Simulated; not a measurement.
The calculation used an electronic-structure code, DFT PBE, scalar-relativistic, plane waves, PAW. Settings: cutoff 420 eV, Γ-centred meshes spaced at most about 0.3 Å⁻¹ (2π included), Gaussian smearing. No spin polarisation.

Each guess is relaxed in cell and atoms at zero pressure, on a coarse mesh first where it starts far from rest and then on a converged one. The steps can't lower the symmetry of the start, but it can rise. Energies are static (0 K, no zero-point motion).

Two unrelaxed guesses for SnO2:

A.

```
Sn O
1.0
     3.52309    0.00000    0.00000
    -1.76154    3.05108    0.00000
     0.00000    0.00000    4.65545
Sn O
1 2
Direct
  0.00000 0.00000 0.00000
  0.33333 0.66667 0.01337
  0.66667 0.33333 0.98663
```

B.

```
Sn O
1.0
     3.17741    0.00000    0.00000
     0.00000    3.17741    0.00000
     0.00000    0.00000    4.37050
Sn O
1 2
Cartesian
  0.0000 0.0000 1.5899
  1.5887 1.5887 1.4889
  1.5887 1.5887 0.2716
```

Question: Where do they end, and which end is lower?

Answer: A ends lower, by 1.16 eV/atom. A: P-3m1 at 16.7 Å³/atom → P-3m1 (cadmium iodide type) at 16.5 Å³/atom; B: P4mm at 14.7 Å³/atom → P4/mmm at 20.7 Å³/atom. Counting O atoms around Sn (those within 1.25 times the shortest such distance or 1.15 times the sum of covalent radii, 1.27 where that leaves under three; the shortest distance is added where it exceeds 1.18 times the sum of covalent radii), the end of A has Sn 6 and the end of B has Sn 8 from 2.6 Å. The end of B holds O–O pairs (shortest 1.52 Å, as in peroxide); in the end of A the shortest O–O distance is 2.75 Å. End of A. Conventional cell: a = 3.228 Å, c = 5.483 Å. Sn is surrounded by 6 O at 2.12 Å; O has 3 Sn at 2.12 Å. End of B. Conventional cell: a = 3.470 Å, c = 5.145 Å. Sn has 8 O at 2.57 Å; O is surrounded by 1 O at 1.52 Å and 4 Sn at 2.57 Å.

Cells without such a test can be saddle points. Shaken at random and relaxed again, the end of A came back. Neither end is the lowest form computed: that has the rutile type, space group P4_2/mnm (No. 136), is reached from a cell as deposited in COD and lies 153 meV/atom below the better end. Weakly bound directions are ill-defined at this level, which has no dispersion term (P4/mmm, P-3m1), and this can change margins and order among such cells. Some candidate types were left out of the draw beforehand, so a known form may be missing.
